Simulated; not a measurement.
ZnH₃CNO₃: N-14 nuclear quadrupole resonance

Cell: a computed structure from the Materials Project (it need not be an observed phase), atoms as given.

Space group Pna2_1 (No. 33); a = 9.3543, b = 7.4940, c = 5.3238 Å.

```csv
site,Wyckoff,site symmetry,x,y,z
Zn,4a,1,0.6475,0.6750,0.7577
H5,4a,1,0.8882,0.4545,0.5513
H9,4a,1,0.0379,0.3589,0.4577
H13,4a,1,0.9404,0.2669,0.6840
C,4a,1,0.8809,0.8519,0.5170
N,4a,1,0.9361,0.3345,0.5171
O25,4a,1,0.5154,0.6138,0.4869
O29,4a,1,0.8428,0.7120,0.6410
O33,4a,1,0.7139,0.4533,0.9210
```

One atom of each set is listed.

The numbers come from a DFT calculation (r2SCAN, plane waves and PAW, scalar-relativistic, 500 eV cutoff, Γ-centred 3×3×4 k-points, Fermi–Dirac smearing 0.02 eV).

N-14: I = 1, Q = 20.44 mb (year-2017 value). Static lattice, zero field.

(1) At which frequencies do the N-14 NQR lines lie?

Answers

(1) For I = 1 the lines are ν± = (3/4)|C_Q|(1 ± η/3) and ν₀ = |C_Q|η/2.

```csv
site,atoms,V_zz (10²¹ V/m²),C_Q (MHz),η,line frequencies (MHz)
N,4,-4.29,-2.12,0.02,"0.0213, 1.58, 1.60"
```

The run behind this (36 atoms in its input) needed 2.9 min on one thread of Arm Neoverse V2. Command: `dft run input.yaml --threads 1 --pin off --max-ram 2560MiB --backend cpu --events-out ev --progress --plain --runs-dir out`. The host was shared, so the time is rough. The program was a development build.
